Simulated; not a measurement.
## How much does the functional matter for the cell of SrSi$_{2}$?

The starting cell is an entry of the Crystallography Open Database (1972):

```
Sr Si
1.0
     6.51500    0.00000    0.00000
     0.00000    6.51500    0.00000
     0.00000    0.00000    6.51500
Sr Si
4 8
Direct
  0.12500 0.12500 0.12500
  0.62500 0.37500 0.87500
  0.37500 0.87500 0.62500
  0.87500 0.62500 0.37500
  0.82690 0.82690 0.82690
  0.92310 0.07690 0.57690
  0.67310 0.17310 0.32690
  0.57690 0.92310 0.07690
  0.32690 0.67310 0.17310
  0.42310 0.42310 0.42310
  0.17310 0.32690 0.67310
  0.07690 0.57690 0.92310
```

Atoms and cell were relaxed at zero pressure with plane-wave PAW DFT (one set of PAW datasets, made under PBE, for all functionals; 420 eV; 5×5×5 Γ-centred mesh, fermi-dirac occupations of width 0.100 eV; no spin polarisation, no spin-orbit coupling, no dispersion correction), keeping the symmetry (P4_332, No. 212).

Question: Which functional gives the smallest cell, and how wide is the spread?

Answer: The relaxed conventional cells:

```
functional  a (Å)  volume (Å³/atom)  formation energy (eV/atom)
       LDA  6.432             22.18                      -0.438
    PBEsol  6.490             22.78                      -0.415
       PBE  6.561             23.53                      -0.365
 the entry  6.515             23.04                           –
```

LDA gives the smallest volume and PBE the largest, 6.1 % more, the usual order, since LDA overbinds and PBE's gradient terms loosen the lattice. Against the entry's volume: LDA -3.8 %, PBEsol -1.1 %, PBE +2.1 %; PBEsol comes nearest. The formation energies span 0.07 eV an atom, lowest under LDA.

Caveats: each relaxation keeps the start's symmetry, so a distorted cell may lie lower; computed cells are at 0 K with fixed nuclei, while the entry holds thermal expansion, often some tenths of a per cent in volume and more in soft crystals; formation energies are at zero smearing against the elements' usual phases under the same functional, gases as free molecules, uncorrected.

Run times: 4 timed runs behind this (inputs of 12 atoms) needed 18 to 55 s of wall time each, on 4 threads of Arm Neoverse V1. Launch command: `dft run input.yaml --threads 4 --pin off --max-ram 10240MiB --backend cpu --events-out ev --progress --plain --runs-dir out`. The hosts were shared, so the times are rough. The program was a development build.
